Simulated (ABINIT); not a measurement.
Here is an ABINIT 10.8.3 (patched build) calculation.

run.abi

```
ndtset 7
getwfk -1
scalecart1 3*0.9795861087
scalecart2 3*0.9864848297
scalecart3 3*0.9932883884
scalecart4 3*1.0000000000
scalecart5 3*1.0066227096
scalecart6 3*1.0131594038
scalecart7 3*1.0196128224

pp_dirpath "./"
pseudos "Te.GGA_PBE-JTH.xml, Be.GGA_PBE-JTH.xml"

acell 3*1.0
rprim
     0.0000000000     5.2345413652     5.2345413652
     5.2345413652     0.0000000000     5.2345413652
     5.2345413652     5.2345413652     0.0000000000
ntypat 2
znucl 52 4
natom 2
typat 1 2
xred
     0.7500000000     0.7500000000     0.7500000000
     0.0000000000     0.0000000000     0.0000000000

ecut 23.0
pawecutdg 45.0
pawxcdev 0

kptopt 1
ngkpt 8 8 8
nshiftk 1
shiftk 0.0 0.0 0.0

ixc -109134

nband 9
occopt 3
tsmear 0.00183747

nstep 100
tolvrs 1.0e-9

iomode 3
prtwf 1
prtden 0
prteig 0
prtebands 0
enunit 2
```

Potentials or basis: JTH PAW PBE v2.0.

Run with:

```sh
$ abinit run.abi > log 2>&1
```

Task: Predict the bulk modulus.

Result: 58 GPa (rough).

Task: Predict the equilibrium volume.

Result: 22.73 Å³/atom (rough: see the caveat).

Energy against volume, from the lowest point:
| volume (Å³/atom) | energy (meV/atom) |
| --- | --- |
| 19.979 | 74.13 |
| 20.404 | 51.08 |
| 20.829 | 32.89 |
| 21.254 | 19.05 |
| 21.679 | 9.16 |
| 22.104 | 2.92 |
| 22.529 | 0.00 |

Caveat: pressures at fixed basis lie under the slope of the energies; the minimum lies near or beyond the end of the volumes run; the PAW data sets were made with another functional, which shifts forces and pressure a little. The run has no spin-orbit coupling, so splittings on Te are missing.

Cost: the PW91 equation of state behind this (2 atoms in its input) took 93 s of wall time on one thread of Arm Neoverse V1. The host was shared, so the time is rough.
